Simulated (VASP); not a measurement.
# Li2O (Fm-3m) in VASP: further runs

The runs below take Li2O through equation of state, with HSE06.

Everything below comes from runs of VASP 6.6.1. Logs are shortened: lines on timing, memory, paths and dates and some standing lists are left out, and cuts for length are marked.

## Step 1: The structure

Symmetry: Fm-3m, No. 225, cubic system. Conventional cell: a = 4.557 Å, b = 4.557 Å, c = 4.557 Å, α = 90.00°, β = 90.00°, γ = 90.00°. O (site symmetry m-3m) is surrounded by 8 Li at 1.97 Å. Li (site symmetry -43m) is surrounded by 4 O at 1.97 Å.

The cell comes from a database or a generator and needn't be the stable form of this composition.

## Step 2: Equation of state, HSE06, 7.57 Å³/atom (a relaxed cell with its volume scaled by 0.96)

Input file POSCAR:

```
Li2O                                    
1.0
   -0.0000000000      2.2475158147      2.2475158147
    2.2475158147      0.0000000000      2.2475158147
    2.2475158147      2.2475158147      0.0000000000
  O               Li            
     1     2
Direct
     0.0000000000000000    0.0000000000000000    0.0000000000000000
     0.2500000000000000    0.2500000000000000    0.2500000000000000
     0.7500000000000000    0.7500000000000000    0.7500000000000000
```

Input file INCAR.step1:

```
PREC     = Accurate       # precision mode
ENCUT    = 520            # plane-wave cutoff, eV
EDIFF    = 1E-5           # SCF threshold, eV
ISMEAR   = 0              # smearing method
SIGMA    = 0.02           # smearing width, eV
LREAL    = False          # projectors in reciprocal space
LASPH    = True           # aspherical terms in the spheres
NELM     = 60             # most SCF steps
ALGO     = Normal         # electronic algorithm
ISIF     = 2              # what is computed and relaxed
LWAVE    = True           # write WAVECAR
LCHARG   = False          # write CHGCAR
GGA      = PE             # functional
KPAR     = 4
```

Input file INCAR.step2:

```
PREC     = Accurate       # precision mode
ENCUT    = 520            # plane-wave cutoff, eV
EDIFF    = 1E-6           # SCF threshold, eV
ISMEAR   = 0              # smearing method
SIGMA    = 0.02           # smearing width, eV
LREAL    = False          # projectors in reciprocal space
LASPH    = True           # aspherical terms in the spheres
NELM     = 60             # most SCF steps
ALGO     = Normal         # electronic algorithm
ISIF     = 2              # what is computed and relaxed
LWAVE    = False          # write WAVECAR
LCHARG   = False          # write CHGCAR
GGA      = PE             # functional
LHFCALC  = True           # exact exchange
HFSCREEN = 0.2            # screening, 1/A
PRECFOCK = Fast         
ISTART   = 1            
KPAR     = 4
```

Input file KPOINTS:

```
regular mesh
0
Gamma
  6 6 6
```

Potentials or basis: VASP PAW PBE potentials, release 64 (O, Li_sv).

Command:

```console
$ cat potpaw_PBE.64/O/POTCAR potpaw_PBE.64/Li_sv/POTCAR > POTCAR
$ cp INCAR.step1 INCAR
$ mpirun -np 4 vasp_std > vasp.out
$ cp INCAR.step2 INCAR
$ mpirun -np 4 vasp_std > vasp.out
```

OUTCAR:

```text
PREC = Accurate
   ENCUT = 520
   EDIFF = 1E-6
   ISMEAR = 0
   LREAL = False
   LASPH = True
   NELM = 60
   ISIF = 2
   GGA = PE
   LHFCALC = True
   HFSCREEN = 0.2
   PRECFOCK = Fast
   ISTART = 1

 ion  position               nearest neighbor table
   1  0.000  0.000  0.000-   3 1.95   3 1.95   3 1.95   2 1.95   3 1.95   2 1.95   2 1.95   2 1.95

   2  0.250  0.250  0.250-   1 1.95   1 1.95   1 1.95   1 1.95   3 2.25   3 2.25   3 2.25   3 2.25
                             3 2.25   3 2.25
   3  0.750  0.750  0.750-   1 1.95   1 1.95   1 1.95   1 1.95   2 2.25   2 2.25   2 2.25   2 2.25
                             2 2.25   2 2.25

  LATTYP: Found a face centered cubic cell.
 ALAT       =     4.4950316294

  Lattice vectors:

 A1 = (   0.0000000000,   2.2475158147,   2.2475158147)
 A2 = (   2.2475158147,   0.0000000000,   2.2475158147)
 A3 = (   2.2475158147,   2.2475158147,   0.0000000000)

Analysis of symmetry for initial positions (statically):
=====================================================================
 Subroutine PRICEL returns:
 Original cell was already a primitive cell.

 Routine SETGRP: Setting up the symmetry group for a
 face centered cubic supercell.

 Subroutine GETGRP returns: Found 48 space group operations
 (whereof 48 operations were pure point group operations)
 out of a pool of 48 trial point group operations.

The static configuration has the point symmetry O_h .

Analysis of symmetry for dynamics (positions and initial velocities):
=====================================================================
 Subroutine PRICEL returns:
 Original cell was already a primitive cell.

 Routine SETGRP: Setting up the symmetry group for a
 face centered cubic supercell.

 Subroutine GETGRP returns: Found 48 space group operations
 (whereof 48 operations were pure point group operations)
 out of a pool of 48 trial point group operations.

The dynamic configuration has the point symmetry O_h .

 Subroutine INISYM returns: Found 48 space group operations
 (whereof 48 operations are pure point group operations),
 and found     1 'primitive' translations

----------------------------------------------------------------------------------------

                                     Primitive cell

  volume of cell :      22.7059

  direct lattice vectors                    reciprocal lattice vectors
     0.000000000  2.247515815  2.247515815    -0.222467845  0.222467845  0.222467845
     2.247515815  0.000000000  2.247515815     0.222467845 -0.222467845  0.222467845
     2.247515815  2.247515815  0.000000000     0.222467845  0.222467845 -0.222467845

  length of vectors
     3.178467347  3.178467347  3.178467347     0.385325611  0.385325611  0.385325611

  position of ions in fractional coordinates (direct lattice)
     0.000000000  0.000000000  0.000000000
     0.250000000  0.250000000  0.250000000
     0.750000000  0.750000000  0.750000000

  ion indices of the primitive-cell ions
   primitive index   ion index
                 1           1
                 2           2
                 3           3

----------------------------------------------------------------------------------------

 KPOINTS: regular mesh

Automatic generation of k-mesh.
 Grid dimensions read from file:
 generate k-points for:    6    6    6

 Generating k-lattice:

  Cartesian coordinates                     Fractional coordinates (reciprocal lattice)
    -0.037077974  0.037077974  0.037077974     0.166666667  0.000000000  0.000000000
     0.037077974 -0.037077974  0.037077974     0.000000000  0.166666667  0.000000000
     0.037077974  0.037077974 -0.037077974     0.000000000  0.000000000  0.166666667

  Length of vectors
     0.064220935  0.064220935  0.064220935

  Shift w.r.t. Gamma in fractional coordinates (k-lattice)
     0.000000000  0.000000000  0.000000000

 Subroutine IBZKPT returns following result:
 ===========================================

 Found     16 irreducible k-points:

 Following reciprocal coordinates:
            Coordinates               Weight
  0.000000  0.000000  0.000000      1.000000
  0.166667  0.000000  0.000000      8.000000
  0.333333  0.000000  0.000000      8.000000
  0.500000  0.000000  0.000000      4.000000
  0.166667  0.166667  0.000000      6.000000
  0.333333  0.166667  0.000000     24.000000
[... 8 lines left out ...]
 -0.333333  0.333333  0.166667     24.000000
 -0.333333  0.500000  0.166667     12.000000
   k-points           NKPTS =     16   k-points in BZ     NKDIM =    216   number of bands    NBANDS=     10
   number of dos      NEDOS =    301   number of ions     NIONS =      3
   total plane-waves  NPLWV =  13824
   dimension x,y,z NGX =    24 NGY =   24 NGZ =   24
   dimension x,y,z NGXF=    48 NGYF=   48 NGZF=   48
   ions per type =               1   2
   NGX,Y,Z   is equivalent  to a cutoff of  12.55, 12.55, 12.55 a.u.
   NGXF,Y,Z  is equivalent  to a cutoff of  25.11, 25.11, 25.11 a.u.
 SYSTEM =  unknown system
[... 32 lines left out ...]
  Thomas-Fermi vector in A             =   2.453194
   LORBIT       =      0    0 simple, 1 ext, 2 COOP (PROOUT), +10 PAW based schemes
   GGA     = PE    functional components
   LHFCALC =     T    Hartree Fock is set to
   PRECFOCK=fast      Normal, Fast or Accurate (Low or Medium for compatibility)
   ENCUT4O =  -1.0   cutoff for four orbital integrals eV
   NKREDX  =     1    reduce k-point grid by
   NKREDY  =     1    reduce k-point grid by
   NKREDZ  =     1    reduce k-point grid by
   AEXX    =    0.2500 exact exchange contribution
   HFSCREEN=    0.2000 screening length (either q_TF or 0.3 A-1)
   HFSCREENC=   0.2000 screening length for correlation (either q_TF or 0.3 A-1)
   ENCUTFOCK=  -1.0 apply spherical cutoff to Coloumb kernel
   IVDW    =     0    specifies the selected vdW correction
   LEPSILON=     F    determine dielectric tensor
   LRPA    =     F    only Hartree local field effects (RPA)
 non-spin polarized calculation
 Gauss-broadening in eV      SIGMA  =   0.02
  energy-cutoff  :      520.00
  volume of cell :       22.71
 maximum number of plane-waves:       624
  NGX = 14; NGY = 14; NGZ = 14

 number of electron      12.0000018 magnetization

 Free energy of the ion-electron system (eV)
  ---------------------------------------------------
  ext. energy  EPLUGINS =         0.00000000
  ---------------------------------------------------
  free energy    TOTEN  =       -16.70833277 eV

  energy without entropy =      -16.70833277  energy(sigma->0) =      -16.70833277

 E-fermi :   0.7651     XC(G=0):  -8.2956

 val. band max:        0.5373349957   @ k =   0.0000   0.0000   0.0000
 cond. band min:       7.3145000619   @ k =   0.5000   0.5000   0.0000
 fundamental gap:      6.7771650662
 Fermi energy:         0.7651293827

 k-point     1 :       0.0000    0.0000    0.0000
  band No.  band energies     occupation
      1     -44.8061      2.00000
      2     -44.3758      2.00000
      3     -16.5281      2.00000
      4       0.5373      2.00000
      5       0.5373      2.00000
      6       0.5373      2.00000
      7       8.1547      0.00000
      8      14.8814      0.00000
      9      14.8814      0.00000
     10      14.8814      0.00000

 k-point     2 :       0.1667    0.0000    0.0000
  band No.  band energies     occupation
      1     -44.7719      2.00000
      2     -44.3996      2.00000
      3     -16.4677      2.00000
      4      -0.3994      2.00000
      5       0.3942      2.00000
      6       0.3943      2.00000
      7       8.8821      0.00000
      8      15.0197      0.00000
      9      15.2651      0.00000
     10      15.2652      0.00000

 k-point     3 :       0.3333    0.0000    0.0000
  band No.  band energies     occupation
      1     -44.6829      2.00000
      2     -44.4682      2.00000
      3     -16.3364      2.00000
      4      -1.9532      2.00000
      5       0.1311      2.00000
      6       0.1311      2.00000
      7      10.5559      0.00000
      8      14.5252      0.00000
      9      15.2683      0.00000
     10      15.2684      0.00000
[... 144 lines left out ...]
 k-point    15 :      -0.3333    0.3333    0.1667
  band No.  band energies     occupation
      1     -44.5647      2.00000
      2     -44.5645      2.00000
      3     -16.2145      2.00000
      4      -2.0225      2.00000
      5      -0.9133      2.00000
      6      -0.6835      2.00000
      7      10.1666      0.00000
      8      13.5790      0.00000
      9      17.1449      0.00000
     10      17.4649      0.00000

 k-point    16 :      -0.3333    0.5000    0.1667
  band No.  band energies     occupation
      1     -44.5976      2.00000
      2     -44.5274      2.00000
      3     -16.2018      2.00000
      4      -1.4380      2.00000
      5      -1.2383      2.00000
      6      -1.1295      2.00000
      7       8.9297      0.00000
      8      14.6077      0.00000
      9      17.4987      0.00000
     10      18.3071      0.00000

------------------------ aborting loop because EDIFF is reached ----------------------------------------

  FORCE on cell =-STRESS in cart. coord.  units (eV):
  Direction    XX          YY          ZZ          XY          YZ          ZX
  --------------------------------------------------------------------------------------
  -------------------------------------------------------------------------------------
  Total        0.6967761      0.6967761      0.6967761      0.0000000     -0.0000000      0.0000000
  in kB       49.1660764     49.1660764     49.1660764      0.0000000     -0.0000000      0.0000000
  external PRESSURE =      49.1660764 kB  Pullay stress =       0.0000000 kB

 VOLUME and BASIS-vectors are now :
 -----------------------------------------------------------------------------
  energy-cutoff  :      520.00
  volume of cell :       22.71
      direct lattice vectors                 reciprocal lattice vectors
     0.000000000  2.247515815  2.247515815    -0.222467845  0.222467845  0.222467845
     2.247515815  0.000000000  2.247515815     0.222467845 -0.222467845  0.222467845
     2.247515815  2.247515815  0.000000000     0.222467845  0.222467845 -0.222467845

 POSITION                                       TOTAL-FORCE (eV/Angst)
 -----------------------------------------------------------------------------------
      0.00000      0.00000      0.00000         0.000000     -0.000000     -0.000000
      1.12376      1.12376      1.12376        -0.000000     -0.000000     -0.000000
      3.37127      3.37127      3.37127         0.000000      0.000000      0.000000
 -----------------------------------------------------------------------------------
    total drift:                               -0.000000     -0.000000      0.000000

  FREE ENERGIE OF THE ION-ELECTRON SYSTEM (eV)
  ---------------------------------------------------
  free  energy   TOTEN  =       -16.7083327746 eV

  energy  without entropy=      -16.7083327746  energy(sigma->0) =      -16.70833277
```

Run time: 23 s. Hardware: 4 MPI ranks of Intel Xeon Platinum 8559C (Emerald Rapids), shared host; peak memory 0.21 GiB.

What came out:

* Free energy: -16.7083 eV
* Band gap on the k mesh: 6.78 eV, indirect (least direct gap 7.62 eV)

Caveat: the cutoff is under 1.25 times the usual one of these potentials, so pressure, stress and relaxed cells hold a basis-set (Pulay) error; the PAW data sets were made with another functional, which shifts forces and pressure a little.

## Step 3: Equation of state, HSE06, 7.73 Å³/atom (a relaxed cell with its volume scaled by 0.98)

Input file POSCAR:

```
Li2O                                    
1.0
   -0.0000000000      2.2630164136      2.2630164136
    2.2630164136      0.0000000000      2.2630164136
    2.2630164136      2.2630164136      0.0000000000
  O               Li            
     1     2
Direct
     0.0000000000000000    0.0000000000000000    0.0000000000000000
     0.2500000000000000    0.2500000000000000    0.2500000000000000
     0.7500000000000000    0.7500000000000000    0.7500000000000000
```

INCAR.step1 is that of step 2.

INCAR.step2 is that of step 2.

KPOINTS is that of step 2.

Potentials or basis: VASP PAW PBE potentials, release 64 (O, Li_sv).

Command:

```console
$ cat potpaw_PBE.64/O/POTCAR potpaw_PBE.64/Li_sv/POTCAR > POTCAR
$ cp INCAR.step1 INCAR
$ mpirun -np 4 vasp_std > vasp.out
$ cp INCAR.step2 INCAR
$ mpirun -np 4 vasp_std > vasp.out
```

Wall time 23 s (4 MPI ranks of Intel Xeon Platinum 8559C (Emerald Rapids), shared host); peak memory 0.21 GiB.

The run converged. Its results:

* Free energy: -16.7208 eV
* Band gap on the k mesh: 6.73 eV, indirect (least direct gap 7.44 eV)

Caveat: the cutoff is under 1.25 times the usual one of these potentials, so pressure, stress and relaxed cells hold a basis-set (Pulay) error; the PAW data sets were made with another functional, which shifts forces and pressure a little.

## Step 4: Equation of state, HSE06, 7.88 Å³/atom

Input file POSCAR:

```
Li2O                                    
1.0
   -0.0000000000      2.2783075288      2.2783075288
    2.2783075288      0.0000000000      2.2783075288
    2.2783075288      2.2783075288      0.0000000000
  O               Li            
     1     2
Direct
     0.0000000000000000    0.0000000000000000    0.0000000000000000
     0.2500000000000000    0.2500000000000000    0.2500000000000000
     0.7500000000000000    0.7500000000000000    0.7500000000000000
```

INCAR.step1 is that of step 3.

INCAR.step2 is that of step 3.

KPOINTS is that of step 3.

Command:

```console
$ cat potpaw_PBE.64/O/POTCAR potpaw_PBE.64/Li_sv/POTCAR > POTCAR
$ cp INCAR.step1 INCAR
$ mpirun -np 4 vasp_std > vasp.out
$ cp INCAR.step2 INCAR
$ mpirun -np 4 vasp_std > vasp.out
```

It took 22 s on 4 MPI ranks of Intel Xeon Platinum 8559C (Emerald Rapids), shared host; peak memory 0.22 GiB.

It converged, with:

* Free energy: -16.7271 eV
* Band gap on the k mesh: 6.68 eV, indirect (least direct gap 7.27 eV)

Caveat: the cutoff is under 1.25 times the usual one of these potentials, so pressure, stress and relaxed cells hold a basis-set (Pulay) error; the PAW data sets were made with another functional, which shifts forces and pressure a little.

## Step 5: Equation of state, HSE06, 8.04 Å³/atom (a relaxed cell with its volume scaled by 1.02)

Input file POSCAR:

```
Li2O                                    
1.0
   -0.0000000000      2.2933960979      2.2933960979
    2.2933960979      0.0000000000      2.2933960979
    2.2933960979      2.2933960979      0.0000000000
  O               Li            
     1     2
Direct
     0.0000000000000000    0.0000000000000000    0.0000000000000000
     0.2500000000000000    0.2500000000000000    0.2500000000000000
     0.7500000000000000    0.7500000000000000    0.7500000000000000
```

INCAR.step1 is that of step 4.

INCAR.step2 is that of step 4.

KPOINTS is that of step 4.

Command:

```console
$ cat potpaw_PBE.64/O/POTCAR potpaw_PBE.64/Li_sv/POTCAR > POTCAR
$ cp INCAR.step1 INCAR
$ mpirun -np 4 vasp_std > vasp.out
$ cp INCAR.step2 INCAR
$ mpirun -np 4 vasp_std > vasp.out
```

Wall time 22 s (4 MPI ranks of Intel Xeon Platinum 8559C (Emerald Rapids), shared host); peak memory 0.21 GiB.

The run converged. Its results:

```
Free energy            : -16.7278 eV
Band gap on the k mesh : 6.64 eV, indirect (least direct gap 7.11 eV)
```

Caveat: the cutoff is under 1.25 times the usual one of these potentials, so pressure, stress and relaxed cells hold a basis-set (Pulay) error; the PAW data sets were made with another functional, which shifts forces and pressure a little.

## Step 6: Equation of state, HSE06, 8.20 Å³/atom (a relaxed cell with its volume scaled by 1.04)

Input file POSCAR:

```
Li2O                                    
1.0
   -0.0000000000      2.3082886976      2.3082886976
    2.3082886976      0.0000000000      2.3082886976
    2.3082886976      2.3082886976      0.0000000000
  O               Li            
     1     2
Direct
     0.0000000000000000    0.0000000000000000    0.0000000000000000
     0.2500000000000000    0.2500000000000000    0.2500000000000000
     0.7500000000000000    0.7500000000000000    0.7500000000000000
```

INCAR.step1 is that of step 5.

INCAR.step2 is that of step 5.

KPOINTS is that of step 5.

Potentials or basis: VASP PAW PBE potentials, release 64 (O, Li_sv).

Command:

```console
$ cat potpaw_PBE.64/O/POTCAR potpaw_PBE.64/Li_sv/POTCAR > POTCAR
$ cp INCAR.step1 INCAR
$ mpirun -np 4 vasp_std > vasp.out
$ cp INCAR.step2 INCAR
$ mpirun -np 4 vasp_std > vasp.out
```

It took 24 s on 4 MPI ranks of Intel Xeon Platinum 8559C (Emerald Rapids), shared host; peak memory 0.21 GiB.

The run converged. Its results:

```yaml
Free_energy: -16.7237 eV
Band_gap_on_the_k_mesh: 6.59 eV, indirect (least direct gap 6.95 eV)
```

Caveat: the cutoff is under 1.25 times the usual one of these potentials, so pressure, stress and relaxed cells hold a basis-set (Pulay) error; the PAW data sets were made with another functional, which shifts forces and pressure a little.

## Step 7: Equation of state, HSE06

Potentials or basis: VASP PAW PBE potentials, release 64 (O, Li_sv).

No new run: the results of the series are fitted here.

What came out:

```
Equilibrium volume                      : 7.98 Å³/atom
Bulk modulus                            : 88 GPa
Pressure derivative of the bulk modulus : 5.3 (rough: it moves with the points fitted)
```

Energy against volume, from the lowest point:
```
volume (Å³/atom)  energy (meV/atom)
           7.569               6.50
           7.726               2.32
           7.884               0.24
           8.042               0.00
           8.199               1.39
```

Caveat: the k mesh is coarse (spacing up to 0.40 Å⁻¹), so the values aren't converged, least of all with exact exchange; the cutoff is under 1.25 times the usual one of these potentials, so pressure, stress and relaxed cells hold a basis-set (Pulay) error; the PAW data sets were made with another functional, which shifts forces and pressure a little.
